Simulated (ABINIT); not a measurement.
## MnRh in ABINIT: the effect of potentials

The system is MnRh.

```
CELL_PARAMETERS angstrom
3.04400 0.00000 0.00000
0.00000 3.04400 0.00000
0.00000 0.00000 3.04400
ATOMIC_POSITIONS crystal
Rh 0.50000 0.50000 0.50000
Mn 0.00000 0.00000 0.00000
```

Alike in all runs:

```yaml
Program: ABINIT 10.8.3 (patched build)
Task: single point
Functional: PBEsol
k_mesh: 9 × 9 × 9
Occupations: fermi-dirac, width 0.05 eV
Spin: collinear spin, ferromagnetic start
Starting_moments: "[0.6, 4.0] μB"
```

| potentials | cutoff | pressure (GPa) | moment (μB) |
| --- | --- | --- | --- |
| PseudoDojo NC SR PBEsol v0.4.1 standard | 1306 eV | -9.7 | 4.09 |
| PseudoDojo NC SR PBEsol v0.4 stringent | 1769 eV | ? | ? |
| JTH PAW PBE v2.0 | 707 eV | -9.7 | 4.08 |

Q: What does the run with potentials PseudoDojo NC SR PBEsol v0.4 stringent give?

A: Pressure -10.3 GPa; moment 4.08 μB.

Caveats: small starting moments can end in a higher magnetic state in this program; the PAW data sets were made with another functional, which shifts forces and pressure a little (some runs).

Time and hardware: 3 timed runs behind this (PBEsol single point; inputs of 2 atoms) took 64 s to 2.8 min of wall time each, on one thread of AMD EPYC 9R45 (Zen 5). Launch command: `abinit run.abi > log 2>&1`. The hosts were shared with other jobs, which can slow a run.
